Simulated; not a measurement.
## Ta2Si (I4/mcm), random displacements

Level of theory: DFT r2SCAN, scalar-relativistic, plane waves, PAW. The runs took a 500 eV cutoff, a Γ-centred 12×12×12 mesh and Gaussian smearing (0.15 eV). Spin–orbit coupling is left out, which can shift energies with elements as heavy as these. No spin polarisation. Energies are free energies at this smearing, counted from the undisturbed cell; pressure is positive in compression.

The undisturbed cell (relaxed at this level; it needn't be the usual structure):

```
Ta Si
1.0
    -3.08411    3.08411    2.52470
     3.08411   -3.08411    2.52470
     3.08411    3.08411   -2.52470
Ta Si
4 2
Direct
  0.66358 0.83642 0.50000
  0.83642 0.33642 0.17283
  0.33642 0.16358 0.50000
  0.16358 0.66358 0.82717
  0.25000 0.25000 0.00000
  0.75000 0.75000 0.00000
```

After a displacement of all atoms with no net shift and a strain of the cell, the run gives ΔE = 369.9 meV/atom; stress (xx, yy, zz, yz, xz, xy; compression positive) (-0.79, 11.33, -2.22, 3.47, 3.59, -7.41) GPa.

| atom | Fx (eV/Å) | Fy | Fz |
| --- | --- | --- | --- |
| Ta1 | -2.533 | -3.542 | -1.141 |
| Ta2 | -1.608 | 4.438 | 0.580 |
| Ta3 | -0.345 | -0.291 | -2.010 |
| Ta4 | -0.840 | -1.851 | 1.624 |
| Si5 | 1.312 | 2.394 | 0.078 |
| Si6 | 4.014 | -1.149 | 0.869 |

(1) Which displacements (Å, in the unstrained cell) and strain were applied?

Results:

(1)
```
atom ux uy uz
 Ta1   0.17   0.18   0.01
 Ta2   0.10  -0.15  -0.12
 Ta3  -0.05  -0.06   0.17
 Ta4   0.03   0.09  -0.02
 Si5  -0.05  -0.13   0.03
 Si6  -0.20   0.08  -0.06
```
Strain (Voigt, engineering shear): (-0.0117, 0.0116, 0.0330, -0.0213, -0.0185, 0.0592).

Cost: 1 run of about 4.4 core-minutes, on Oxide Virtual Turin-like Processor (Zen 5) (shared hosts).